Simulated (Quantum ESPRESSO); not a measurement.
Crystal: TaRu.

```xyz
2
Lattice="3.1870 0.0000 0.0000 0.0000 3.1870 0.0000 0.0000 0.0000 3.1870" Properties=species:S:1:pos:R:3 pbc="T T T"
Ta    1.5935    1.5935    1.5935
Ru    0.0000    0.0000    0.0000
```

| Item | Value |
| --- | --- |
| Program | Quantum ESPRESSO 7.5 |
| Task | phonons |
| Functional | PBEsol |
| Potentials or basis | PseudoDojo 0.4.1 SR PBEsol standard |
| Cutoff | 1143 eV |
| Density cutoff | 4572 eV |
| k mesh | 7 × 7 × 7 |
| Occupations | cold, width 0.2 eV |
| Spin | no spin polarisation |
| Target pressure | 5 GPa |
| Mixing beta | 0.5 |
| Most SCF iterations | 120 |
| SCF threshold | 4e-10 Ry |

The cell and the atoms were relaxed first at 5 GPa, to 15.18 Å³/atom (a = 3.120 Å, b = 3.120 Å, c = 3.120 Å, α = 90.00°, β = 90.00°, γ = 90.00°), and the response was taken there.

Which optical modes does the crystal have at the zone centre, and which show in infrared and Raman spectra?

The optical modes are T1u. Infrared active: T1u. None is Raman active.

Optical modes at Γ, degenerate ones joined:
```csv
cm⁻¹,components,symmetry,active in
159,3,T1u,IR
```

Caveat: the mesh is thin for the phonons of a metal; the cell is more than 3 GPa from zero pressure, which shifts response properties.

Cost: the PBEsol phonon run behind this took 2.8 min of wall time on one thread of Intel Xeon 6975P-C (Granite Rapids). The host was shared with other jobs, which can slow a run.
